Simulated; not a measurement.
The system is TiAs.

```
As Ti
1.0
     3.68019    0.00000    0.00000
    -1.84009    3.18714    0.00000
     0.00000    0.00000    6.02367
As Ti
2 2
Direct
  0.33333 0.66667 0.25000
  0.66667 0.33333 0.75000
  0.00000 0.00000 0.00000
  0.00000 0.00000 0.50000
```

The cell is a database's computed one.

Base run:

| Item | Value |
| --- | --- |
| Program | unnamed code |
| Functional | PBEsol |
| Potentials or basis | all-electron LAPW, scalar-relativistic |
| Cutoff | 244 eV |
| Density cutoff | 976 eV |
| Basis error allowed | 0.002 eV/atom |
| k mesh | 8 × 8 × 5 |
| Occupations | fermi-dirac, width 0.05 eV |
| Spin | no spin polarisation |

Its results: pressure -3.5 GPa.

Problem. The run is repeated on the same cell with these changes: functional from PBEsol to LDA. What comes out?

Solution. Pressure -6.7 GPa.

LDA binds more tightly than PBEsol, so the same cell stands under less pressure.

Not every run made on this cell is shown here.

Timing: of two timed runs behind this (inputs of 4 atoms), the shorter took 19 s of wall time and the longer 43 s, on 2 threads of Arm Neoverse V2 or Intel Xeon at 2.5 GHz (Skylake/Cascade Lake). The hosts were shared, and the program was a development build.
